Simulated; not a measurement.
# CuAu3 (Pm-3m): reference runs

How does CuAu3 come out in PBE? The cell is run as given and disturbed.

Program: an electronic-structure code. These are calculated values, not measurements. Logs are shortened: lines on timing, memory, paths and dates and some standing lists are left out, and cuts for length are marked.

### Step 1. The crystal as given

Symmetry: Pm-3m, No. 221, cubic system. The conventional cell has a = 3.980 Å, b = 3.980 Å, c = 3.980 Å, α = 90.00°, β = 90.00°, γ = 90.00°. Au (site symmetry 4/mmm) is surrounded by 8 Au at 2.81 Å and 4 Cu at 2.81 Å. Cu (site symmetry m-3m) is surrounded by 12 Au at 2.81 Å.

### Step 2. Single point, PBE

input.yaml

```yaml
crystal:
  lattice:
    - [3.98, 0.0, 0.0]
    - [0.0, 3.98, 0.0]
    - [0.0, 0.0, 3.98]
  atoms:
    - { symbol: Au, position: [0.5, 0.5, 0.0] }
    - { symbol: Au, position: [0.5, 0.0, 0.5] }
    - { symbol: Au, position: [0.0, 0.5, 0.5] }
    - { symbol: Cu, position: [0.0, 0.0, 0.0] }
hamiltonian:
  xc: pbe
  pseudopotentials: { kind: paw }
kpoints:
  mp_grid: { grid: [7, 7, 7] }
scf:
  occupations: { method: fermi_dirac, width: 0.05 }
output:
  forces: true
  stress: true
  eigenvalues: true
```

Potentials or basis: built-in PAW.

On the command line:

```console
dft run input.yaml --threads 2 --pin off --max-ram 5120MiB --backend cpu --events-out ev --progress --plain --runs-dir out
```

Log:

```text
Warning: RAYON_NUM_THREADS=2 ignored (pool sized by the plan → 2); use --threads N
Engine: dft, aarch64-unknown-linux-gnu
Pseudopotentials: kind: paw
Pseudopotential: Au, paw, valence charge 19, recommended cutoff 420 eV (normal), Au.paw
Pseudopotential: Cu, paw, valence charge 19, recommended cutoff 420 eV (normal), Cu.paw
Functional definition: PBE
  parameter kappa = 0.804
  parameter beta = 0.06672455060314922
  exchange = pbe_x(kappa = kappa, mu = beta*pi^2/3)
  correlation = pbe_c(beta = beta)
Crystal: 4 atoms, lattice volume = 63.045 Å³
Basis set: ecut = 420 eV, 1237 PW (Γ), exchange–correlation on 54×54×54 points (8 copies of the dense FFT grid, shifted against one another)
Bands: 46, of which v1, the nominal top of the filled ones, is band 38 counted from 1 (37 counted from 0)
Symmetry: 48 space group operations
Space group: Pm-3m (ITA 221), of the structure as read, at distance tolerance 4.0e-5 Å
k-points: 20 of 343
Non-local potential: Au, projectors of the file, l = 0: 3, l = 1: 2, l = 2: 2, l = 3: 1
Non-local potential: Cu, projectors of the file, l = 0: 3, l = 1: 2, l = 2: 3, l = 3: 1
PAW form: soft (Blöchl's): semilocal exchange-correlation on the pseudo side does not see the compensation charge
PAW one-centre angular grid: Au, 590 points (default); XC on 64 Gauss nodes
PAW one-centre angular grid: Cu, 590 points (default); XC on 64 Gauss nodes
Initial density: superposition of atomic densities (neutral atoms: chi_scale 0, normalization atom), corrected by the library's trained network
Initial wavefunctions: pseudopotential atomic-orbital guess
Functional: x = pbe(κ = 0.804, μ = 0.2195149727645171), c = pbe(β = 0.06672455060314922)
SCF iter   1: F=—  HF=-46073.161144 eV  |F-HF|=—  |Δ(HF+E_count)|=         —  Δρ=2.23e-3  dr2=1.99e-3  ethr=1.77e-3  ⟨swp⟩=6.2  Hψ=3141  notcnv=0  defer=3
preconditioner: auto → Kerker (q_TF=auto, 2.815 Å⁻¹)  [metal: Δε(μ)=0.092 eV  Ē_g=10.683 eV  σ=0.050 eV  W_gap=0.37  n_scr=26 (ndim 8)  ℏωp=31.0 eV  f_vac=0.000  D(μ)=1.65/eV (n_scr^D=6)]
SCF iter   2: F=—  HF=-46073.162952 eV  |F-HF|=—  |Δ(HF+E_count)|=   1.81e-3  Δρ=1.07e-3  dr2=4.38e-4  ethr=2.62e-6  ⟨swp⟩=2.0  Hψ=1674  notcnv=0  defer=21
SCF iter   3: F=—  HF=-46073.163172 eV  |F-HF|=—  |Δ(HF+E_count)|=   2.20e-4  Δρ=4.59e-4  dr2=1.17e-4  ethr=5.77e-7  ⟨swp⟩=2.0  Hψ=1320  notcnv=0  defer=22
SCF iter   4: F=—  HF=-46073.163163 eV  |F-HF|=—  |Δ(HF+E_count)|=   8.86e-6  Δρ=1.03e-4  dr2=9.07e-6  ethr=1.54e-7  ⟨swp⟩=2.0  Hψ=997  notcnv=0  defer=22
SCF iter   5: F=—  HF=-46073.163176 eV  |F-HF|=—  |Δ(HF+E_count)|=   1.38e-5  Δρ=3.99e-5  dr2=6.82e-7  ethr=1.19e-8  ⟨swp⟩=2.1  Hψ=1336  notcnv=0  defer=22
SCF iter   6: F=-46073.163176 eV  HF=-46073.163176 eV  |F-HF|=4.70e-8  |Δ(HF+E_count)|=   8.93e-8  Δρ=9.86e-6  dr2=8.38e-8  ethr=1.32e-10  ⟨swp⟩=8.1  Hψ=3877  notcnv=0
SCF 1 converged in 6 iterations: F = -46073.163176 eV  dr2 = 8.38e-8
SCF converged after 6 iterations
Free energy (F): -46073.163176 eV
Harris-Foulkes:  -46073.163176 eV  (|F-HF|=4.70e-8)
Internal energy: -46073.150203 eV  (E = F + TS)
E sigma→0 (E₀):  -46073.156690 eV
Entropy (-TS):   -0.012973 eV (-3.243 meV/atom)
Fermi energy:    19.940610 eV
--- Per-component energies (eV) ---
  E_band       = -960.670542
  E_kinetic    = 2115.112055
  E_local      = -9330.010903  (includes V_loc(G=0)·N_el)
  E_nonlocal   = 618.558773
  E_hartree    = 4062.562112
  E_xc         = -773.973200
  E_vxc        = -941.891092  (∫ρ·V_xc dr)
  E_paw        = -30788.840783  (= ΣΔE_a)
  E_vpaw       = -1547.568252  (= ΣTr[D̂ρ^β])
  E_aug_tail   = 0.004671  (compensation charges beyond the density's cutoff)
  E_ewald      = -11976.562927
  E_smearing   = -0.012973  (= −TS)
  E_closure    = -0.000000  (closes the sum)
  Σ components = -46073.163176   (vs F -46073.163176, Δ=0.00e0)
--- Forces (eV/Å), atoms counted from 1 ---
  atom   1  Au     0.00000000    -0.00000000     0.00000000
  atom   2  Au     0.00000000    -0.00000000    -0.00000000
  atom   3  Au     0.00000000    -0.00000000    -0.00000000
  atom   4  Cu     0.00000000    -0.00000000    -0.00000000
  max |Σ_I F_I| component: 1.33e-28 eV/Å
--- Stress (GPa, compression-positive) ---
        7.781144       0.000000       0.000000
        0.000000       7.781144       0.000000
        0.000000       0.000000       7.781144
  P = ⅓ Tr σ = 7.7811 GPa (77.811 kbar)
--- Band table (eV; the first three rows and the last of 20) ---
  k-point 0: bands = ["-92.0626", "-85.7179", "-85.7002", "-85.7002", "-49.4570", "-49.4570", "-49.4570", "-37.2665", "-37.2665", "-37.2665", "-37.1284", "-37.1284", "-37.1284", "-37.0664", "-37.0664", "-37.0664", "10.0398", "12.4675", "13.2959", "13.2959", "13.2959", "13.4137", "13.4137", "15.8385", "15.8385", "15.8385", "17.1014", "17.1014", "18.0570", "18.3225", "18.3225", "18.4374", "18.4374", "18.4374", "18.5314", "18.5314", "18.5314", "20.9943", "20.9943", "20.9943", "25.9721", "25.9721", "26.7698", "29.7621", "29.7621", "29.7621"]
  k-point 1: bands = ["-92.0626", "-85.7172", "-85.7010", "-85.7002", "-49.4570", "-49.4570", "-49.4570", "-37.2612", "-37.2612", "-37.2571", "-37.1299", "-37.1299", "-37.1287", "-37.0766", "-37.0703", "-37.0703", "10.2808", "12.6117", "13.3610", "13.4226", "13.4226", "13.4514", "13.5935", "15.7410", "15.8653", "15.8653", "16.9401", "17.1309", "17.7859", "17.7859", "17.8843", "18.2255", "18.2759", "18.3686", "18.3686", "18.4378", "18.5316", "19.6811", "21.8461", "21.8461", "25.9159", "26.1350", "27.9904", "29.7082", "29.7082", "29.8055"]
  k-point 2: bands = ["-92.0625", "-85.7151", "-85.7031", "-85.7002", "-49.4570", "-49.4570", "-49.4570", "-37.2477", "-37.2477", "-37.2307", "-37.1346", "-37.1346", "-37.1293", "-37.1048", "-37.0793", "-37.0793", "10.9647", "12.9800", "13.5052", "13.5289", "13.7931", "13.7931", "14.0835", "15.5013", "15.8530", "15.8530", "16.4990", "16.7998", "16.7998", "17.1644", "17.4278", "17.5448", "18.0369", "18.0369", "18.0978", "18.1761", "18.4386", "18.5321", "23.4535", "23.4535", "25.6367", "25.7795", "28.7264", "28.7264", "29.2443", "29.7249"]
  k-point 19: bands = ["-92.0625", "-85.7067", "-85.7058", "-85.7058", "-49.4571", "-49.4571", "-49.4571", "-37.3383", "-37.2231", "-37.2223", "-37.2223", "-37.0992", "-37.0992", "-37.0635", "-37.0635", "-37.0630", "12.7344", "12.8105", "12.9139", "12.9139", "14.9441", "14.9441", "15.0955", "15.5674", "15.8235", "15.8235", "16.2896", "16.2896", "17.4005", "17.4005", "17.6704", "18.0715", "18.0930", "18.2266", "18.2266", "18.3435", "18.3435", "19.5387", "19.6686", "19.6686", "23.1943", "23.1943", "23.8520", "24.7851", "34.7630", "35.0711"]
```

It took 1.3 s on 2 threads of Arm Neoverse V2, shared host; peak memory 0.35 GiB.

What came out:

```
Free energy            : -46073.1632 eV
Pressure               : 7.8 GPa
Band gap on the k mesh : none (metal or under the smearing width)
```

The run has no spin-orbit coupling, so splittings on Au are missing.

### Step 3. Single point, PBE (atoms moved at random, drawn with an rms of 0.05 Å)

input.yaml

```yaml
crystal:
  lattice:
    - [3.98, 0.0, 0.0]
    - [0.0, 3.98, 0.0]
    - [0.0, 0.0, 3.98]
  atoms:
    - { symbol: Au, position: [0.52201, 0.499826, -0.003287] }
    - { symbol: Au, position: [0.491349, -0.006604, 0.49211] }
    - { symbol: Au, position: [0.004882, 0.496545, 0.483895] }
    - { symbol: Cu, position: [0.001037, 0.004599, 0.008342] }
hamiltonian:
  xc: pbe
  pseudopotentials: { kind: paw }
kpoints:
  mp_grid: { grid: [7, 7, 7] }
scf:
  occupations: { method: fermi_dirac, width: 0.05 }
output:
  forces: true
  stress: true
  eigenvalues: true
```

Potentials or basis: built-in PAW.

On the command line:

```console
dft run input.yaml --threads 2 --pin off --max-ram 5120MiB --backend cpu --events-out ev --progress --plain --runs-dir out
```

Wall time 17 s (2 threads of Arm Neoverse V2, shared host); peak memory 0.56 GiB.

It converged, with:

| Item | Value |
| --- | --- |
| Free energy | -46073.1129 eV |
| Pressure | 8.4 GPa |
| Largest force | 0.681 eV/Å |
| Band gap on the k mesh | none (metal or under the smearing width) |

Forces in eV/Å, atoms in the order of the input:
```
Au  -0.467 -0.098 -0.486
Au   0.268  0.210  0.306
Au   0.111 -0.022  0.514
Cu   0.088 -0.089 -0.334
```

Stress tensor (GPa, compression positive):
```
 8.40 -0.12  0.46
-0.12  8.41  0.13
 0.46  0.13  8.40
```

Levels at points of the mesh, in eV from the Fermi level:
| k point | band 36 | band 37 | band 38 | band 39 | band 40 | band 41 |
| --- | --- | --- | --- | --- | --- | --- |
| (0.00, 0.00, 0.00) | -1.42 | -1.41 | 1.06 | 1.08 | 1.10 | 6.01 |

Spin-orbit coupling is left out, which matters for the levels of Au.
